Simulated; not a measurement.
## A vibration from a frozen displacement in Sn3Bi

Theory: DFT PBEsol, scalar-relativistic, plane waves, PAW. Cutoff 420 eV, Γ-centred 12×12×12 k-points, Gaussian smearing of 0.15 eV. Spin–orbit coupling is left out, which matters for the heavy elements here. No spin polarisation. Energies are free energies at this smearing, counted from the undisturbed cell; pressure is positive in compression.

Reference structure (relaxed at this level; with this scan's settings it stands at -0.2 GPa; it needn't be the usual structure):

```xyz
4
Lattice="0.0000 3.7972 3.7972 3.7972 0.0000 3.7972 3.7972 3.7972 0.0000" Properties=species:S:1:pos:R:3 pbc="T T T"
Sn    0.0000    0.0000    0.0000
Sn    1.8986    1.8986    1.8986
Sn    5.6959    5.6959    5.6959
Bi    3.7972    3.7972    3.7972
```

Every Sn atom is moved by x along the Cartesian unit vector (0.577, 0.577, 0.577); the cell and all other atoms stay fixed. The cell's volume is 109.50 Å³; the moved atoms weigh 356.130 u together and the others 208.980 u. Some rows repeat others by symmetry and weren't run.

| x (Å) | ΔE (meV/cell) | total force on the moved atoms along the move (eV/Å) | pressure (GPa) |
| --- | --- | --- | --- |
| -0.2000 | 53.40 | 0.5795 | 0.2275 |
| -0.1750 | 40.04 | 0.4900 | 0.1301 |
| -0.1500 | 28.85 | 0.4065 | 0.0461 |
| -0.1000 | 12.40 | 0.2553 | -0.0829 |
| -0.0500 | 3.03 | 0.1221 | -0.1605 |
| 0.0000 | 0.00 | 0.0000 | -0.1864 |
| 0.0500 | 3.03 | -0.1221 | -0.1605 |
| 0.1000 | 12.40 | -0.2553 | -0.0829 |
| 0.1500 | 28.85 | -0.4065 | 0.0461 |
| 0.1750 | 40.04 | -0.4900 | 0.1301 |
| 0.2000 | 53.40 | -0.5795 | 0.2275 |

What frequency belongs to this motion?

The force constant is k = −dF/dx = 2.442 eV/Å², from the parabola through x = -0.0500, 0 and 0.0500. In every cell the moved atoms swing against the rest, so the mass is μ = m₁m₂/(m₁ + m₂) = 131.698 u, and ν̃ = 521.5 cm⁻¹ × √(|k|/μ) = 71 cm⁻¹. The pattern needn't be a normal mode: ν̃² is then a weighted mean of the squared nonzero frequencies at the zone centre of this cell, so it lies between the lowest and the highest of them.

How far does the harmonic law reach?

At x = -0.200 Å, kx²/2 = 48.84 meV against the computed 53.40 meV (+9.3 %): the well stiffens in this direction at large amplitude.

The pressure changes with x². What does that say about the frequency under compression?

With E = k(V)x²/2, k ∝ V^(−2γ) and x scaling with the cell as V^(1/3), P − P0 = −∂E/∂V = (2γ − 2/3) ΔE/V. At x = 0.1000 Å, V(P − P0) = 109.50 × 0.10348 / 160.2 eV = 70.73 meV and ΔE = 12.40 meV, so γ = 1/3 + V(P − P0)/(2ΔE) = 3.19. This is the Grüneisen parameter of the motion under uniform scaling of the cell: shrinking the cell evenly by 1 % in volume raises the frequency by about 3.19 %.

In a metal these slopes depend on the k mesh and the smearing.

Cost: 6 runs of about 9.3 core-minutes in all, on Arm Neoverse N1 (shared hosts).